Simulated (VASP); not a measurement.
TiNCl:

```
Ti Cl N
1.0
     3.25800    0.00000    0.00000
     0.00000    3.93700    0.00000
     0.00000    0.00000    7.80300
Ti Cl N
2 2 2
Direct
  0.50000 0.00000 0.90000
  0.00000 0.50000 0.10000
  0.00000 0.00000 0.67000
  0.50000 0.50000 0.33000
  0.00000 0.00000 0.05000
  0.50000 0.50000 0.95000
```

| Item | Value |
| --- | --- |
| Program | VASP 6.6.1 |
| Task | single point |
| Functional | PBEsol |
| Potentials or basis | VASP PAW PBE potentials, release 64 (Ti_sv, Cl, N) |
| Cutoff | 520 eV |
| k mesh | 8 × 7 × 4 |
| Occupations | fermi-dirac, width 0.05 eV |
| Spin | no spin polarisation |

On this cell: pressure -1.5 GPa; largest force 0.640 eV/Å; band gap on the k mesh 0.55 eV, direct.

The same run follows on a disturbed copy (atoms moved at random, drawn with an rms of 0.05 Å):

```
Ti Cl N
1.0
     3.25800    0.00000    0.00000
     0.00000    3.93700    0.00000
     0.00000    0.00000    7.80300
Ti Cl N
2 2 2
Cartesian
  1.6626 0.0234 7.0550
  0.0254 1.9605 0.7569
  -0.0263 -0.0165 5.3028
  1.6013 1.9228 2.5673
  -0.0259 -0.0082 0.3868
  1.6383 1.9534 7.4129
```

Question: What changes?

Answer: The energy moves by +3.9 meV/atom; pressure 0.7 GPa; largest force 0.731 eV/Å; band gap on the k mesh 0.76 eV, direct.

Forces in eV/Å, atoms in the order of the input:
```
Ti  -0.224 -0.269  0.424
Ti  -0.070  0.006 -0.146
Cl   0.093 -0.001 -0.725
Cl   0.082  0.046  0.070
N    0.406  0.025  0.230
N   -0.286  0.193  0.148
```

Stress tensor (GPa, compression positive):
```
-0.36 -0.08  0.58
-0.08 -0.51  0.39
 0.58  0.39  2.95
```

Caveats: the PAW data sets were made with another functional, which shifts forces and pressure a little; an odd mesh through Γ misses points on the zone boundary, where band edges often lie.

Of two timed runs behind this (PBEsol single point; inputs of 6 atoms), the shorter took 42 s of wall time and the longer 71 s, on 2 MPI ranks of Intel Xeon 6975P-C (Granite Rapids). Launch command: `mpirun -np 2 vasp_std > vasp.out`. The hosts were shared with other jobs, which can slow a run.
